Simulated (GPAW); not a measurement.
# ZrC (Fm-3m) in GPAW: equation of state with r2SCAN

Aim: the equation of state of ZrC with r2SCAN.

Everything below comes from runs of GPAW 26.7.0. Logs are shortened: lines on timing, memory, paths and dates and some standing lists are left out, and cuts for length are marked. The log counts tension as positive stress, the text compression.

### 1 The structure

Symmetry: Fm-3m, No. 225, cubic system. The conventional cell has a = 4.730 Å, b = 4.730 Å, c = 4.730 Å, α = 90.00°, β = 90.00°, γ = 90.00°. Zr (site symmetry m-3m) is surrounded by 6 C at 2.37 Å. C (site symmetry m-3m) has 6 Zr at 2.37 Å as nearest neighbours.

### 2 Equation of state, r2SCAN

Contents of run.py:

```python
from ase import Atoms
from ase.eos import EquationOfState
from ase.io import Trajectory
from ase.units import GPa
from gpaw import GPAW, PW

atoms = Atoms(['Zr', 'C'],
              cell=[[0.0, 2.365, 2.365],
                    [2.365, 0.0, 2.365],
                    [2.365, 2.365, 0.0]],
              scaled_positions=[[0.5, 0.5, 0.5],
                                [0.0, 0.0, 0.0]],
              pbc=True)

traj = Trajectory('eos.traj', 'w')
volumes, energies = [], []
for x in [0.94, 0.96, 0.98, 1.0, 1.02, 1.04, 1.06]:
    a = atoms.copy()
    a.set_cell(atoms.cell * x**(1 / 3), scale_atoms=True)
    calc = GPAW(mode=PW(800),
                xc='MGGA_X_R2SCAN+MGGA_C_R2SCAN',
                kpts={'size': (10, 10, 10), 'gamma': True},
                occupations={'name': 'fermi-dirac', 'width': 0.05},
                nbands=18,
                convergence={'density': 1e-05, 'energy': 1e-05},
                maxiter=150,
                txt=f'eos-{x:.2f}.txt')
    a.calc = calc
    energies.append(a.get_potential_energy(force_consistent=True))
    volumes.append(a.get_volume())
    p = -a.get_stress()[:3].mean() / GPa
    calc.write(f'eos-{x:.2f}.gpw')
    traj.write(a)
    print(f'{x:.2f} {volumes[-1]:10.4f} A^3 {energies[-1]:14.6f} eV {p:9.3f} GPa', flush=True)

v0, e0, B = EquationOfState(volumes, energies, eos='birchmurnaghan').fit()
print(f'V0 = {v0:.4f} A^3, E0 = {e0:.6f} eV, B0 = {B / GPa:.2f} GPa')
```

Potentials or basis: GPAW PAW data sets (gpaw-data 1.2.1), pw.

The run is started by

```
$ OMP_NUM_THREADS=1 python run.py
```

Log:

```text
__  _  _
 | _ |_)|_||  |
 |__||  | ||/\| - 26.7.0

Input parameters:
  mode=PW(ecut=800.0),
  convergence={'density': 1e-05, 'energy': 1e-05},
  kpts=MonkhorstPack(size=(10, 10, 10), gamma=True),
  maxiter=150,
  nbands=18,
  occupations=Occupations(name='fermi-dirac', width=0.05),
  xc=XC(name='MGGA_X_R2SCAN+MGGA_C_R2SCAN')

Diagonalizing LCAO Hamiltonian
Converting LCAO to pw mode

               Zr

       C

Atoms  # Å, Bohr magnetons
|   | symbol |        x |        y |        z |    initial magnetic moments |
|---|--------|----------|----------|----------|-----------------------------|
| 0 |     Zr | 2.316721 | 2.316721 | 2.316721 | ( 0.0000,  0.0000,  0.0000) |
| 1 |      C | 0.000000 | 0.000000 | 0.000000 | ( 0.0000,  0.0000,  0.0000) |

Unit cell  # Å
| periodic |        x |        y |        z |  lengths |    angles |
|----------|----------|----------|----------|----------|-----------|
|      yes | 0.000000 | 2.316721 | 2.316721 | 3.276338 | 60.000000 |
|      yes | 2.316721 | 0.000000 | 2.316721 | 3.276338 | 60.000000 |
|      yes | 2.316721 | 2.316721 | 0.000000 | 3.276338 | 60.000000 |

Number of symmetries: 48
Symmetry operations  # r_c * U_cc + t_c -> r_c
|    | kind |            matrix            |
|----|------|------------------------------|
|  0 |  σ   |  1, 0, 0,  1, 0,-1,  1,-1, 0 |
|  1 |  C2  |  1, 0, 0,  1,-1, 0,  1, 0,-1 |
|  2 |  E   |  1, 0, 0,  0, 1, 0,  0, 0, 1 |
|  3 |  σ   |  1, 0, 0,  0, 0, 1,  0, 1, 0 |
|  4 |  C4  |  1, 0,-1,  1, 0, 0,  1,-1, 0 |
|  5 |  S6  |  1, 0,-1,  1,-1, 0,  1, 0, 0 |
|  6 |  σ   |  1, 0,-1,  0, 1,-1,  0, 0,-1 |
|  7 |  C3  |  1, 0,-1,  0, 0,-1,  0, 1,-1 |
|  8 |  S6  |  1,-1, 0,  1, 0, 0,  1, 0,-1 |
|  9 |  C4  |  1,-1, 0,  1, 0,-1,  1, 0, 0 |
| 10 |  C3  |  1,-1, 0,  0,-1, 1,  0,-1, 0 |
| 11 |  σ   |  1,-1, 0,  0,-1, 0,  0,-1, 1 |
| 12 |  σ   |  0, 1, 0,  1, 0, 0,  0, 0, 1 |
| 13 |  C4  |  0, 1, 0,  0, 1,-1, -1, 1, 0 |
| 14 |  C3  |  0, 1, 0,  0, 0, 1,  1, 0, 0 |
| 15 |  S6  |  0, 1, 0, -1, 1, 0,  0, 1,-1 |
| 16 |  C2  |  0, 1,-1,  1, 0,-1,  0, 0,-1 |
| 17 |  σ   |  0, 1,-1,  0, 1, 0, -1, 1, 0 |
| 18 |  S4  |  0, 1,-1,  0, 0,-1,  1, 0,-1 |
| 19 |  C4  |  0, 1,-1, -1, 1, 0,  0, 1, 0 |
| 20 |  C3  |  0, 0, 1,  1, 0, 0,  0, 1, 0 |
| 21 |  σ   |  0, 0, 1,  0, 1, 0,  1, 0, 0 |
| 22 |  S6  |  0, 0, 1,  0,-1, 1, -1, 0, 1 |
| 23 |  C4  |  0, 0, 1, -1, 0, 1,  0,-1, 1 |
| 24 |  S4  |  0, 0,-1,  1, 0,-1,  0, 1,-1 |
| 25 |  C3  |  0, 0,-1,  0, 1,-1,  1, 0,-1 |
| 26 |  C2  |  0, 0,-1,  0,-1, 0, -1, 0, 0 |
| 27 |  S6  |  0, 0,-1, -1, 0, 0,  0,-1, 0 |
| 28 |  S4  |  0,-1, 1,  1,-1, 0,  0,-1, 0 |
| 29 |  C4  |  0,-1, 1,  0, 0, 1, -1, 0, 1 |
| 30 |  C2  |  0,-1, 1,  0,-1, 0,  1,-1, 0 |
| 31 |  σ   |  0,-1, 1, -1, 0, 1,  0, 0, 1 |
| 32 |  C3  |  0,-1, 0,  1,-1, 0,  0,-1, 1 |
| 33 |  S6  |  0,-1, 0,  0, 0,-1, -1, 0, 0 |
| 34 |  S4  |  0,-1, 0,  0,-1, 1,  1,-1, 0 |
| 35 |  C2  |  0,-1, 0, -1, 0, 0,  0, 0,-1 |
| 36 |  C2  | -1, 1, 0,  0, 1, 0,  0, 1,-1 |
| 37 |  S6  | -1, 1, 0,  0, 1,-1,  0, 1, 0 |
| 38 |  S4  | -1, 1, 0, -1, 0, 1, -1, 0, 0 |
| 39 |  C3  | -1, 1, 0, -1, 0, 0, -1, 0, 1 |
| 40 |  S6  | -1, 0, 1,  0, 0, 1,  0,-1, 1 |
| 41 |  C2  | -1, 0, 1,  0,-1, 1,  0, 0, 1 |
| 42 |  C3  | -1, 0, 1, -1, 1, 0, -1, 0, 0 |
| 43 |  S4  | -1, 0, 1, -1, 0, 0, -1, 1, 0 |
| 44 |  C2  | -1, 0, 0,  0, 0,-1,  0,-1, 0 |
| 45 |  i   | -1, 0, 0,  0,-1, 0,  0, 0,-1 |
| 46 |  σ   | -1, 0, 0, -1, 1, 0, -1, 0, 1 |
| 47 |  C2  | -1, 0, 0, -1, 0, 1, -1, 1, 0 |

BZ-sampling:
  Number of BZ points: 1000
  Number of IBZ points: 47

  Monkhorst-Pack size: [10, 10, 10]
  Monkhorst-Pack shift: [0.05, 0.05, 0.05]

K-points  # in reciprocal-cell coordinates
|     |                                coordinates |     weight |
|-----|--------------------------------------------|------------|
|   0 | (  0.00000000,   0.00000000,   0.00000000) | 0.00100000 |
|   1 | (  0.10000000,   0.10000000,   0.00000000) | 0.00600000 |
|   2 | (  0.10000000,   0.10000000,   0.10000000) | 0.00800000 |
|   3 | (  0.20000000,   0.10000000,   0.10000000) | 0.01200000 |
|   4 | (  0.20000000,   0.20000000,   0.00000000) | 0.00600000 |
|   5 | (  0.20000000,   0.20000000,   0.10000000) | 0.02400000 |
|   6 | (  0.20000000,   0.20000000,   0.20000000) | 0.00800000 |
|   7 | (  0.30000000,   0.20000000,   0.10000000) | 0.02400000 |
|   8 | (  0.30000000,   0.20000000,   0.20000000) | 0.02400000 |
|   9 | (  0.30000000,   0.30000000,   0.00000000) | 0.00600000 |
| ... |                                            |            |
|  46 | (  0.50000000,   0.50000000,   0.50000000) | 0.00400000 |

Plane wave coefficients: 1298
Cutoff: 800.0 eV

Spin-components: 1 (collinear spins)
Bands:           18
Projectors:      11
Spin-degeneracy: 2
Datatype:        complex128

Parallelization:
  kpt:    1
  domain: 1
  band:   1

Density:
  Valence electrons: 16.0
  Components: 1
  Grid points: [24 24 24]
  Charge: 0.0  # |e|

Potential:
  Grid points: [24 24 24]

species:
  Zr:
    name:    Zirconium
    Z:       40.0
    valence: 12
    core:    28
    charge:  0.0  # [|e|]
    compensation charges:
      type: gauss
      rc: 0.40  # [Å]
      lmax: 2
    cutoffs:
      filter: 2.39  # [Å]
      core: 1.59  # [Å]
    projectors
    | kind |    occ | energy [eV] | rcut [Å] |
    |------|--------|-------------|----------|
    |   4s |  2.000 |     -54.478 |    1.323 |
    |   5s |  2.000 |      -4.438 |    1.323 |
    |   4p |  6.000 |     -32.467 |    1.334 |
    |   5p |  0.000 |      -1.470 |    1.334 |
    |   4d |  2.000 |      -3.600 |    1.244 |
    |    d |        |      23.611 |    1.244 |

    Using partial waves for Zr as LCAO basis

  C:
    name:    Carbon
    Z:       6.0
    valence: 4
    core:    2
    charge:  0.0  # [|e|]
    compensation charges:
      type: gauss
      rc: 0.20  # [Å]
      lmax: 2
    cutoffs:
      filter: 1.14  # [Å]
      core: 1.14  # [Å]
    projectors
    | kind |    occ | energy [eV] | rcut [Å] |
    |------|--------|-------------|----------|
    |   2s |  2.000 |     -13.751 |    0.635 |
    |   2p |  2.000 |      -5.284 |    0.635 |
    |    s |        |      13.461 |    0.635 |
    |    p |        |      21.927 |    0.635 |
    |    d |        |       0.000 |    0.635 |

    Using partial waves for C as LCAO basis

Reference energy: -98921.199351  # eV

eigensolver:
  PPCG
  Converge bands: occupied
  niter=2

density mixing:
  MSR1-Mixer
  Pratt-step length: 0.05
  Maximum mixing coefficient: 0.75
  Old densities: 10
  SVD Regularization: 0.005
  Good broyden scale: 1.0
  Trust region scale: 1.0
  Backstep threshold: 4.0
  History deletion threshold: 6.0
  Fourier metric: weight=20.0, sigma=0.015

occupation numbers:
  Fermi-Dirac:
    width: 0.0500  # eV

poisson solver:
  ecut: 6400.0  # eV

xc functional:
  name: MGGA_X_R2SCAN+MGGA_C_R2SCAN with 2 nearest neighbor stencil

convergence criteria:
[... 6 lines left out ...]
|iter     | |      energy | eigst |  dens |
|---------|-|-------------|-------|-------|
|iter:   1| |  -36.284266 | +0.12 |       |
|iter:   2| |  -31.706264 | -1.08 | -0.84 |
|iter:   3| |  -31.333523 | -0.60 | -0.87 |
|iter:   4| |  -30.602964 | -1.37 | -1.08 |
|iter:   5| |  -30.612501 | -2.50 | -1.79 |
|iter:   6| |  -30.611736 | -3.58 | -2.50 |
|iter:   7| |  -30.611767 | -5.03 | -3.12 |
|iter:   8| |  -30.611769c| -6.17 | -3.95 |
|iter:   9| |  -30.611770c| -6.89 | -4.39 |
|iter:  10| |  -30.611770c| -8.04c| -5.21c|

Converged in 10 steps
Energy contributions relative to reference atoms: (reference = -98921.199351)

Energy contributions:
  Kinetic:          15.483179
  Coulomb:         -16.354610
  Zero:              0.355459
  External:          0.000000
  Xc:              -30.094783
  Entropy:          -0.002028
  Spinorbit:         0.000000
  ----------------------------
  Free energy:     -30.612784
  Extrapolated:    -30.611770

dipole moment: (-9.219225, -9.219225, -9.219225)  # |e|*Ang

Fermi level: 11.059
Eigenvalues  # (at kpt = [0.000, 0.000, 0.000])
| band index |      eig [eV] | occ [0-2] |
|------------|---------------|-----------|
|          0 |       -38.597 |     2.000 |
|          1 |       -15.583 |     2.000 |
|          2 |       -15.583 |     2.000 |
|          3 |       -15.583 |     2.000 |
|          4 |        -1.140 |     2.000 |
|          5 |        11.981 |     0.000 |
|          6 |        11.981 |     0.000 |
|          7 |        11.981 |     0.000 |
|          8 |        12.381 |     0.000 |
|          9 |        12.381 |     0.000 |
|         10 |        12.381 |     0.000 |
|         11 |        14.104 |     0.000 |
|         12 |        14.104 |     0.000 |
|        ... |               |           |
|         17 |        34.951 |     0.000 |

No gap
No difference between direct/indirect transitions

Stress tensor  # eV/Ang^3
|         x |         y |         z |
|-----------|-----------|-----------|
| -0.075717 |  0.000000 |  0.000000 |
|  0.000000 | -0.075717 | -0.000000 |
|  0.000000 | -0.000000 | -0.075717 |

# Writing to eos-0.94.gpw (mode='')
```

It took 8.4 min on 1 thread of Arm Neoverse V2, shared host; peak memory 0.79 GiB.

Results:

* Equilibrium volume: 13.06 Å³/atom (rough: see the caveat)
* Bulk modulus: 229 GPa (rough)

Energy against volume, from the lowest point:
```
volume (Å³/atom)  energy (meV/atom)
          12.434              22.64
          12.699               6.93
          12.963               0.00
          13.228               1.03
          13.493               9.22
          13.757              23.94
          14.022              44.53
```

Caveat: the PAW data sets were made with another functional, which shifts forces and pressure a little.
